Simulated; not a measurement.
**AlGaAs2: an axial (c/a) deformation path**

The task here is to estimate one member of a computed series from the others.

Computed with an electronic-structure code (DFT r2SCAN, scalar-relativistic, plane waves, PAW, unless a step's input says otherwise).

1 further run of the same task is left out (set aside as unsound or not needed).

**The structure to begin with**

It takes space group R3m (No. 160, trigonal). Conventional cell: a = 4.011 Å, b = 4.011 Å, c = 19.638 Å, α = 90.00°, β = 90.00°, γ = 120.00°. Al (site symmetry 3m) is surrounded by 4 As at 2.45 to 2.46 Å. Around Ga (site symmetry 3m) lie 4 As at 2.46 Å. Around As (site symmetry 3m) lie 1 Al at 2.46 Å and 3 Ga at 2.46 Å. As (site symmetry 3m) has 3 Al at 2.45 Å and 1 Ga at 2.46 Å as nearest neighbours.

Coordinates:

```
Al Ga As
1.0
     2.00566    1.15797    6.54588
    -2.00566    1.15797    6.54588
     0.00000   -2.31594    6.54588
Al Ga As
1 1 2
Cartesian
  0.0000 0.0000 19.6329
  0.0000 0.0000 9.8213
  0.0000 0.0000 2.4516
  0.0000 0.0000 12.2788
```

It goes back to an entry of the Materials Project, which need not be the stable form.

The cell is taken as given, not relaxed at this level.

**The reference cell**

Reference values: F = -14061.9897 eV; pressure 0.07 GPa; largest force 0.020 eV/Å; gap on the mesh 1.34 eV. It was computed beforehand with the settings of the runs below.

The first run:

At fixed volume and fractional coordinates, lengths along (0.000, 0.000, 1.000) are scaled against those across it; ρ is that ratio over its starting value.

input.yaml reads:

```yaml
crystal:
  lattice:
    - [2.1173109736, 1.2224300605, 5.8737286245]
    - [-2.1173109736, 1.2224300605, 5.8737286245]
    - [0.0, -2.4448601211, 5.8737286245]
  atoms:
    - { symbol: Al, position: [0.99975888, 0.99975888, 0.99975888] }
    - { symbol: Ga, position: [0.50012895, 0.50012895, 0.50012895] }
    - { symbol: As, position: [0.12484424, 0.12484424, 0.12484424] }
    - { symbol: As, position: [0.62526893, 0.62526893, 0.62526893] }
basis:
  ecutwfc: 500
kpoints:
  mp_grid: { grid: [12, 12, 12] }
hamiltonian:
  xc: r2scan
scf:
  occupations: { method: gaussian, width: 0.05 }
output:
  forces: true
  stress: true
  eigenvalues: true
```

Command:

```
> dft run input.yaml --threads 1 --pin off --max-ram 2560MiB --backend cpu --events-out ev --progress --plain --runs-dir out
```

Steps of the session up to this table: ρ = 0.850; At ρ = 1.200; ρ = 0.920; ρ = 1.100; Point ρ = 0.960.

One table of the session follows, with a row left open; its other results are not shown here.

The scan, with free energies counted from the undisturbed cell:

| ρ | ΔE (meV/atom) | pressure (GPa) | gap on the mesh (eV) |
| --- | --- | --- | --- |
| 0.850 | 229.6 | 3.5 | 0.42 |
| 0.920 | 56.6 | 0.9 | 0.82 |
| 0.960 | 13.2 | 0.3 | 1.10 |
| 1.000 | 0.0 | 0.1 | 1.34 |
| 1.100 | ? | ? | ? |
| 1.200 | 212.7 | 3.5 | 0.33 |

Q: Estimate the row for ρ = 1.100 from the others.

Worked estimate for «ΔE (meV/atom)». A straight line through the neighbours (1.000, 0.0) and (1.200, 212.7) gives 0.0 + (212.7 − 0.0) × (1.100 − 1.000) / (1.200 − 1.000) = 106.4; a parabola fitted to 3 rows on both sides gives 48.3.

As computed: ΔE (meV/atom): 62.3; pressure (GPa): 1.1; gap on the mesh (eV): 1.15. In «ΔE (meV/atom)» the line misses by +44.1 and the parabola by -14.0.

Run times: 6 of the runs behind this (r2SCAN single point; inputs of 4 atoms) needed 41 s to 5 min of wall time each (median 4.2 min), on one thread of AMD EPYC (Zen 3) or Intel Xeon 6975P-C (Granite Rapids). The hosts were shared with other jobs. The program was a development build.
